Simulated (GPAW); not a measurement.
# BeTe (F-43m) in GPAW: further runs, part 2 of 2

GPAW 26.7.0.

## (6) Relaxation of cell and atoms, RPBE+D3(BJ)

run.py

```python
from ase.calculators.mixing import SumCalculator
from ase.filters import FrechetCellFilter
from ase.io import read, write
from ase.optimize import BFGS
from dftd3.ase import DFTD3
from gpaw import GPAW, PW

atoms = read('POSCAR')

calc = GPAW(mode=PW(800),
            xc='RPBE',
            kpts={'size': (8, 8, 8), 'gamma': True},
            occupations={'name': 'fermi-dirac', 'width': 0.05},
            nbands=11,
            convergence={'density': 1e-05, 'forces': 0.0001},
            maxiter=150,
            txt='gpaw.txt')
atoms.calc = SumCalculator([calc, DFTD3(method='rpbe', damping='d3bj')])
opt = BFGS(FrechetCellFilter(atoms), trajectory='relax.traj', logfile='-')
done = opt.run(fmax=0.02, steps=40)
calc.write('gs.gpw')
write('result.traj', atoms)
print('Converged:', done)
print('Cell:', atoms.cell.cellpar().round(4))
print('Volume:', round(atoms.get_volume(), 4))
print(atoms.get_scaled_positions().round(5))
```

POSCAR

```
BeTe
1.0
    0.0000000000      2.7700000000      2.7700000000
    2.7700000000      0.0000000000      2.7700000000
    2.7700000000      2.7700000000      0.0000000000
Te Be
1 1
Direct
    0.7500000000      0.7500000000      0.7500000000
    0.0000000000      0.0000000000      0.0000000000
```

Potentials or basis: the program's PAW data sets (release 1.2.1) made for this functional, pw.

The run is started by

```
$ OMP_NUM_THREADS=1 python run.py
```

gpaw.txt:

```text
__  _  _
 | _ |_)|_||  |
 |__||  | ||/\| - 26.7.0

Input parameters:
  mode=PW(ecut=800.0),
  convergence={'density': 1e-05, 'forces': 0.0001},
  kpts=MonkhorstPack(size=(8, 8, 8), gamma=True),
  maxiter=150,
  nbands=11,
  occupations=Occupations(name='fermi-dirac', width=0.05),
  xc=XC(name='RPBE')

Diagonalizing LCAO Hamiltonian
Converting LCAO to pw mode

                    Te

       Be

Atoms  # Å, Bohr magnetons
|   | symbol |        x |        y |        z |    initial magnetic moments |
|---|--------|----------|----------|----------|-----------------------------|
| 0 |     Te | 4.155000 | 4.155000 | 4.155000 | ( 0.0000,  0.0000,  0.0000) |
| 1 |     Be | 0.000000 | 0.000000 | 0.000000 | ( 0.0000,  0.0000,  0.0000) |

Unit cell  # Å
| periodic |        x |        y |        z |  lengths |    angles |
|----------|----------|----------|----------|----------|-----------|
|      yes | 0.000000 | 2.770000 | 2.770000 | 3.917372 | 60.000000 |
|      yes | 2.770000 | 0.000000 | 2.770000 | 3.917372 | 60.000000 |
|      yes | 2.770000 | 2.770000 | 0.000000 | 3.917372 | 60.000000 |

Number of symmetries: 24
Symmetry operations  # r_c * U_cc + t_c -> r_c
|    | kind |            matrix            |
|----|------|------------------------------|
[... 493 lines left out ...]
|  3 |  C3  |  1, 0,-1,  0, 0,-1,  0, 1,-1 |
|  4 |  C3  |  1,-1, 0,  0,-1, 1,  0,-1, 0 |
|  5 |  σ   |  1,-1, 0,  0,-1, 0,  0,-1, 1 |
|  6 |  σ   |  0, 1, 0,  1, 0, 0,  0, 0, 1 |
|  7 |  C3  |  0, 1, 0,  0, 0, 1,  1, 0, 0 |
|  8 |  C2  |  0, 1,-1,  1, 0,-1,  0, 0,-1 |
[... 201 lines left out ...]
Stress tensor  # eV/Ang^3
|         x |         y |         z |
|-----------|-----------|-----------|
| -0.116854 | -0.000000 | -0.000000 |
| -0.000000 | -0.116854 | -0.000000 |
| -0.000000 | -0.000000 | -0.116854 |

Forces  # eV/Ang
|        x |        y |        z |
|----------|----------|----------|
| -0.00000 | -0.00000 | -0.00000 |  # Te   0
|  0.00000 |  0.00000 |  0.00000 |  # Be   1

Interpolating wave functions to new cell

                    Te

       Be

Atoms  # Å, Bohr magnetons
|   | symbol |        x |        y |        z |    initial magnetic moments |
|---|--------|----------|----------|----------|-----------------------------|
| 0 |     Te | 3.996703 | 3.996703 | 3.996703 | ( 0.0000,  0.0000,  0.0000) |
| 1 |     Be | 0.000000 | 0.000000 | 0.000000 | ( 0.0000,  0.0000,  0.0000) |

Unit cell  # Å
| periodic |        x |         y |         z |  lengths |    angles |
|----------|----------|-----------|-----------|----------|-----------|
|      yes | 0.000000 |  2.664469 |  2.664469 | 3.768128 | 60.000000 |
|      yes | 2.664469 | -0.000000 |  2.664469 | 3.768128 | 60.000000 |
|      yes | 2.664469 |  2.664469 | -0.000000 | 3.768128 | 60.000000 |

Number of symmetries: 24
Symmetry operations  # r_c * U_cc + t_c -> r_c
|    | kind |            matrix            |
|----|------|------------------------------|
|  0 |  E   |  1, 0, 0,  0, 1, 0,  0, 0, 1 |
|  1 |  σ   |  1, 0, 0,  0, 0, 1,  0, 1, 0 |
|  2 |  σ   |  1, 0,-1,  0, 1,-1,  0, 0,-1 |
|  3 |  C3  |  1, 0,-1,  0, 0,-1,  0, 1,-1 |
|  4 |  C3  |  1,-1, 0,  0,-1, 1,  0,-1, 0 |
|  5 |  σ   |  1,-1, 0,  0,-1, 0,  0,-1, 1 |
|  6 |  σ   |  0, 1, 0,  1, 0, 0,  0, 0, 1 |
|  7 |  C3  |  0, 1, 0,  0, 0, 1,  1, 0, 0 |
|  8 |  C2  |  0, 1,-1,  1, 0,-1,  0, 0,-1 |
[... 200 lines left out ...]
Stress tensor  # eV/Ang^3
|         x |         y |         z |
|-----------|-----------|-----------|
| -0.107565 | -0.000000 | -0.000000 |
| -0.000000 | -0.107565 | -0.000000 |
| -0.000000 | -0.000000 | -0.107565 |

Forces  # eV/Ang
|       x |        y |        z |
|---------|----------|----------|
| 0.00000 | -0.00000 | -0.00000 |  # Te   0
| 0.00000 |  0.00000 | -0.00000 |  # Be   1

# Writing to gs.gpw (mode='')
```

Results:

| Item | Value |
| --- | --- |
| Free energy | -9.7995 eV |
| Relaxed volume | 18.92 Å³/atom |
| Relaxed cell | a = 3.768 Å, b = 3.768 Å, c = 3.768 Å, α = 60.00°, β = 60.00°, γ = 60.00° |
| Space group after relaxing (to 0.05 Å) | F-43m (No. 216) |
| Energy gained by relaxing | 57.0 meV/atom |
| Ionic steps | 4 |
| Pressure after relaxing | -0.1 GPa |
| Band gap on the k mesh | 1.58 eV, indirect (least direct gap 3.46 eV) |
| Dispersion energy per atom | -1.585 eV |

The path:
| step | energy change (eV) | largest force (eV/Å) | pressure (GPa) | volume (Å³) |
| --- | --- | --- | --- | --- |
| 1 | 0.0000 | 0.0000 | -7.04 | 42.51 |
| 2 | -0.0345 | 0.0000 | -6.07 | 41.67 |
| 3 | -0.1128 | 0.0000 | 0.89 | 37.36 |
| 4 | -0.1139 | 0.0000 | -0.08 | 37.83 |

Final structure:
```
Te Be
1.0
     0.00000    2.66447    2.66447
     2.66447    0.00000    2.66447
     2.66447    2.66447    0.00000
Te Be
1 1
Direct
  0.75000 0.75000 0.75000
  0.00000 0.00000 0.00000
```

Caveat: the real-space grid changes only in steps as the cell moves; spin-orbit coupling is left out, which moves the levels of the heavy elements; the volume moved by -11 % from the deposited cell, more than functionals usually miss. A k mesh can miss the band edges.

## (7) Overview

```csv
task,level,potentials or basis,cell,smearing,optimizer,fmax,max steps,convergence,gap on the mesh (eV),pressure (GPa),relaxed volume (Å³/atom)
single point,PBE,"GPAW PAW data sets (gpaw-data 1.2.1), pw",as given,gaussian 0.017 eV,-,-,-,-,1.86,4.4,-
single point,PBE,"GPAW PAW data sets (gpaw-data 1.2.1), pw",as given,gaussian 0.023 eV,-,-,-,-,1.86,4.4,-
single point,PBE,"GPAW PAW data sets (gpaw-data 1.2.1), pw",as given,gaussian 0.027 eV,-,-,-,-,1.86,4.4,-
relaxation of cell and atoms,PBEsol+D4,"PAW data sets generated in the run's folder for this functional, pw",relaxed,fermi-dirac 0.05 eV,LBFGS,0.02 eV/Å,40,density=1e-05 forces=0.0001,1.78,0.0,21.50
relaxation of cell and atoms,RPBE+D3(BJ),"the program's PAW data sets (release 1.2.1) made for this functional, pw",relaxed,fermi-dirac 0.05 eV,BFGS,0.02 eV/Å,40,density=1e-05 forces=0.0001,1.58,-0.1,18.92
```

Alike in all rows: no spin polarisation; k mesh 8 × 8 × 8; cutoff (eV) 800.

Caveats: spin-orbit coupling is left out, which moves the levels of the heavy elements; the real-space grid changes only in steps as the cell moves (some runs); the volume moved by -11 % from the deposited cell, more than functionals usually miss (some runs).

Absolute energies hang on the potentials; compare differences alone.
